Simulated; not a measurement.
**In₃GaN₄: energy along a strain**

In₃GaN₄, P3m1, a = 3.447 Å, c = 11.235 Å. The structure is a Materials Project entry; whether it is the stable form wasn't checked. The program: PBEsol, PAW, 420 eV, Γ-centred 12×12×4 mesh on 8 atoms, Gaussian smearing 0.15 eV; no spin polarisation. Cell vectors (Å): 3.447 0.000 0.000; -1.723 2.985 0.000; 0.000 0.000 11.235. The cell is strained by x per cent times the pattern (0 1 0 0 0 0) in the order xx yy zz yz xz xy (engineering shears), with fractional coordinates held. y is the free energy over the start, V0 = 14.449 Å³/atom.

| x (%) | y (meV/atom) |
| --- | --- |
| -4.00 | ? |
| -3.00 | 12.80 |
| -2.00 | 5.54 |
| 0.00 | 0.00 |
| 1.00 | 1.27 |
| 2.00 | 4.98 |
| 3.00 | 10.92 |
| 4.00 | 18.92 |

**Question.** Fit y = c2 x² + c3 x³ to the other rows, get the stiffness along the pattern, and predict the missing energy.

**Answer.** Least squares on the rows shown. y = 1.3185 x² − 0.034232 x³. The clamped-ion stiffness p·C·p = 2 × 13.19 eV × 160.2 / 14.449 Å³ = 292 GPa, which is C22 in these axes. At x = -4.00 the fit asked for gives 23.29 meV/atom. The run gave 23.40 meV/atom, so the fit is 0.11 meV/atom too low, a small miss on the scale of the series.

Time and hardware: 8 of the runs behind this (PBEsol single point; inputs of 8 atoms) took 23 to 48 s of wall time each (median 33 s), on 2 threads of Arm Neoverse V1 or Arm Neoverse V2. Launch command: `dft run input.yaml --threads 2 --pin off --max-ram 5120MiB --backend cpu --events-out ev --progress --plain --runs-dir out`. The hosts were shared, and the program was a development build.
